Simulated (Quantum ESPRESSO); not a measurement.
# Ta (Im-3m) in Quantum ESPRESSO: settings compared, part 2 of 2

Quantum ESPRESSO 7.5.

## Step 3: Single point, rev-vdW-DF2, 16.93 Å³/atom

File pw.in:

```
&CONTROL
  calculation = 'scf'
  prefix = 'pwscf'
  outdir = './tmp'
  pseudo_dir = './pseudo'
  tprnfor = .true.
  tstress = .true.
  disk_io = 'nowf'
/
&SYSTEM
  ibrav = 0
  nat = 1
  ntyp = 1
  ecutwfc = 58
  nbnd = 12
  input_dft = 'vdw-df2-b86r'
  occupations = 'smearing'
  smearing = 'fd'
  degauss = 0.00367493
/
&ELECTRONS
  conv_thr = 2d-10
  electron_maxstep = 120
  mixing_beta = 0.5
/
ATOMIC_SPECIES
Ta   180.9479 Ta.upf
CELL_PARAMETERS angstrom
  -1.6175709496    1.6175709496    1.6175709496
   1.6175709496   -1.6175709496    1.6175709496
   1.6175709496    1.6175709496   -1.6175709496
ATOMIC_POSITIONS crystal
Ta     0.0000000000    0.0000000000    0.0000000000
K_POINTS automatic
11 11 11 0 0 0
```

Potentials or basis: PseudoDojo 0.4.1 SR PBE standard.

On the command line:

```console
$ OMP_NUM_THREADS=1 pw.x -in pw.in > pw.out
```

pw.out:

```text
This program is part of the open-source Quantum ESPRESSO suite
     for quantum simulation of materials; please cite
         "P. Giannozzi et al., J. Phys.:Condens. Matter 21 395502 (2009);
         "P. Giannozzi et al., J. Phys.:Condens. Matter 29 465901 (2017);
         "P. Giannozzi et al., J. Chem. Phys. 152 154105 (2020);
     in publications or presentations arising from this work. More details at

     IMPORTANT: XC functional enforced from input :
     Exchange-correlation= VDW-DF2-B86R
                           (   1   4  26   0   2   0   0)
     Any further DFT definition will be discarded
     Please, verify this is what you really want

     Message from routine setup:
     using ibrav=0 with symmetry is DISCOURAGED, use correct ibrav instead

     G-vector sticks info
     --------------------
     sticks:   dense  smooth     PW     G-vecs:    dense   smooth      PW
     Sum         483     483    159                 6819     6819    1253

[... 204 lines left out ...]
     iteration #  7     ecut=    58.00 Ry     beta= 0.50
     Davidson diagonalization with overlap
     ethr =  7.80E-12,  avg # of iterations =  2.0

     End of self-consistent calculation

          k = 0.0000 0.0000 0.0000 (   887 PWs)   bands (ev):

   -47.2118 -13.0702 -13.0702 -13.0702  11.5950  20.3688  20.3688  20.3688
    23.8712  23.8712  34.5866  34.5866
[... 273 lines left out ...]
   -46.9510 -14.0711 -14.0485 -14.0485  15.6093  15.6674  25.9125  25.9125
    26.7732  28.3135  30.2227  30.2227

     the Fermi energy is    19.6830 ev

!    total energy              =    -130.25345299 Ry
     estimated scf accuracy    <          3.0E-11 Ry
     smearing contrib. (-TS)   =      -0.00050868 Ry
     internal energy E=F+TS    =    -130.25294431 Ry

     The total energy is F=E-TS. E is the sum of the following terms:
     one-electron contribution =     -13.83861247 Ry
     hartree contribution      =      13.92681025 Ry
     xc contribution           =     -29.73965072 Ry
     ewald contribution        =    -100.60149137 Ry

     convergence has been achieved in   7 iterations

     Forces acting on atoms (cartesian axes, Ry/au):

     atom    1 type  1   force =     0.00000000    0.00000000    0.00000000

     Total force =     0.000000     Total SCF correction =     0.000000

     Computing stress (Cartesian axis) and pressure

          total   stress  (Ry/bohr**3)                   (kbar)     P=      130.53
   0.00088734   0.00000000   0.00000000          130.53        0.00        0.00
   0.00000000   0.00088734   0.00000000            0.00      130.53        0.00
   0.00000000   0.00000000   0.00088734            0.00        0.00      130.53

=------------------------------------------------------------------------------=
   JOB DONE.
=------------------------------------------------------------------------------=
```

What came out:

```
Free energy            : -1772.1885 eV
Pressure               : 13.1 GPa
Band gap on the k mesh : none (metal or under the smearing width)
```

Caveat: the potentials were made for another functional, which shifts forces and pressure.

## Step 4: Single point, rev-vdW-DF2, 17.29 Å³/atom

pw.in: that of step 3 with these lines changed.

```diff
@@ -28,5 +28,5 @@
 CELL_PARAMETERS angstrom
-  -1.6175709496    1.6175709496    1.6175709496
-   1.6175709496   -1.6175709496    1.6175709496
-   1.6175709496    1.6175709496   -1.6175709496
+  -1.6289626696    1.6289626696    1.6289626696
+   1.6289626696   -1.6289626696    1.6289626696
+   1.6289626696    1.6289626696   -1.6289626696
 ATOMIC_POSITIONS crystal
```

On the command line:

```console
$ OMP_NUM_THREADS=1 pw.x -in pw.in > pw.out
```

The run converged. Its results:

```yaml
Free_energy: -1772.2119 eV
Pressure: 7.8 GPa
Band_gap_on_the_k_mesh: none (metal or under the smearing width)
```

Caveat: the potentials were made for another functional, which shifts forces and pressure.

## Step 5: Single point, rev-vdW-DF2, 17.65 Å³/atom

pw.in: that of step 4 with these lines changed.

```diff
@@ -28,5 +28,5 @@
 CELL_PARAMETERS angstrom
-  -1.6289626696    1.6289626696    1.6289626696
-   1.6289626696   -1.6289626696    1.6289626696
-   1.6289626696    1.6289626696   -1.6289626696
+  -1.6401972500    1.6401972500    1.6401972500
+   1.6401972500   -1.6401972500    1.6401972500
+   1.6401972500    1.6401972500   -1.6401972500
 ATOMIC_POSITIONS crystal
```

On the command line:

```console
$ OMP_NUM_THREADS=1 pw.x -in pw.in > pw.out
```

Results (log left out):

* Free energy: -1772.2241 eV
* Pressure: 3.1 GPa
* Band gap on the k mesh: none (metal or under the smearing width)

Caveat: the potentials were made for another functional, which shifts forces and pressure.

## Step 6: Single point, rev-vdW-DF2, 18.01 Å³/atom

pw.in: that of step 5 with these lines changed.

```diff
@@ -28,5 +28,5 @@
 CELL_PARAMETERS angstrom
-  -1.6401972500    1.6401972500    1.6401972500
-   1.6401972500   -1.6401972500    1.6401972500
-   1.6401972500    1.6401972500   -1.6401972500
+  -1.6512800000    1.6512800000    1.6512800000
+   1.6512800000   -1.6512800000    1.6512800000
+   1.6512800000    1.6512800000   -1.6512800000
 ATOMIC_POSITIONS crystal
```

Potentials or basis: PseudoDojo 0.4.1 SR PBE standard.

On the command line:

```console
$ OMP_NUM_THREADS=1 pw.x -in pw.in > pw.out
```

It converged, with:

```yaml
Free_energy: -1772.2262 eV
Pressure: -1.2 GPa
Band_gap_on_the_k_mesh: none (metal or under the smearing width)
```

Caveat: the potentials were made for another functional, which shifts forces and pressure.

## Step 7: Single point, rev-vdW-DF2, 18.37 Å³/atom

pw.in: that of step 6 with these lines changed.

```diff
@@ -28,5 +28,5 @@
 CELL_PARAMETERS angstrom
-  -1.6512800000    1.6512800000    1.6512800000
-   1.6512800000   -1.6512800000    1.6512800000
-   1.6512800000    1.6512800000   -1.6512800000
+  -1.6622159478    1.6622159478    1.6622159478
+   1.6622159478   -1.6622159478    1.6622159478
+   1.6622159478    1.6622159478   -1.6622159478
 ATOMIC_POSITIONS crystal
```

On the command line:

```console
$ OMP_NUM_THREADS=1 pw.x -in pw.in > pw.out
```

Results (log left out):

| Item | Value |
| --- | --- |
| Free energy | -1772.2193 eV |
| Pressure | -4.9 GPa |
| Band gap on the k mesh | none (metal or under the smearing width) |

Caveat: the potentials were made for another functional, which shifts forces and pressure.

## Step 8: Single point, rev-vdW-DF2, 18.73 Å³/atom

pw.in: that of step 7 with these lines changed.

```diff
@@ -28,5 +28,5 @@
 CELL_PARAMETERS angstrom
-  -1.6622159478    1.6622159478    1.6622159478
-   1.6622159478   -1.6622159478    1.6622159478
-   1.6622159478    1.6622159478   -1.6622159478
+  -1.6730098603    1.6730098603    1.6730098603
+   1.6730098603   -1.6730098603    1.6730098603
+   1.6730098603    1.6730098603   -1.6730098603
 ATOMIC_POSITIONS crystal
```

On the command line:

```console
$ OMP_NUM_THREADS=1 pw.x -in pw.in > pw.out
```

Results (log left out):

- Free energy: -1772.2043 eV
- Pressure: -8.4 GPa
- Band gap on the k mesh: none (metal or under the smearing width)

Caveat: the potentials were made for another functional, which shifts forces and pressure.

## Step 9: Single point, rev-vdW-DF2, 19.09 Å³/atom

pw.in: that of step 8 with these lines changed.

```diff
@@ -28,5 +28,5 @@
 CELL_PARAMETERS angstrom
-  -1.6730098603    1.6730098603    1.6730098603
-   1.6730098603   -1.6730098603    1.6730098603
-   1.6730098603    1.6730098603   -1.6730098603
+  -1.6836662614    1.6836662614    1.6836662614
+   1.6836662614   -1.6836662614    1.6836662614
+   1.6836662614    1.6836662614   -1.6836662614
 ATOMIC_POSITIONS crystal
```

Potentials or basis: PseudoDojo 0.4.1 SR PBE standard.

On the command line:

```console
$ OMP_NUM_THREADS=1 pw.x -in pw.in > pw.out
```

It converged, with:

```
Free energy            : -1772.1820 eV
Pressure               : -11.4 GPa
Band gap on the k mesh : none (metal or under the smearing width)
```

Caveat: the potentials were made for another functional, which shifts forces and pressure.

## Step 10: Equation of state, rev-vdW-DF2

This step only gathers the single runs of the series.

What came out:

- Equilibrium volume: 17.91 Å³/atom
- Bulk modulus: 205 GPa
- Pressure derivative of the bulk modulus: 4.4

Energy against volume, from the lowest point:
```tsv
volume (Å³/atom)	energy (meV/atom)
16.930	37.70
17.290	14.31
17.650	2.11
18.010	0.00
18.371	6.90
18.731	21.89
19.091	44.16
```

Caveat: the potentials were made for another functional, which shifts forces and pressure.

## Step 11: How close it comes

Step 10. Measured bulk modulus of Ta: 194 GPa (quoted in “Refinement of the equation of state of tantalum”, 2004, arxiv:cond-mat/0403080). This calculation gives 205 GPa (+5.9 %). The fit is for a static lattice scaled at fixed shape and fixed fractional positions.
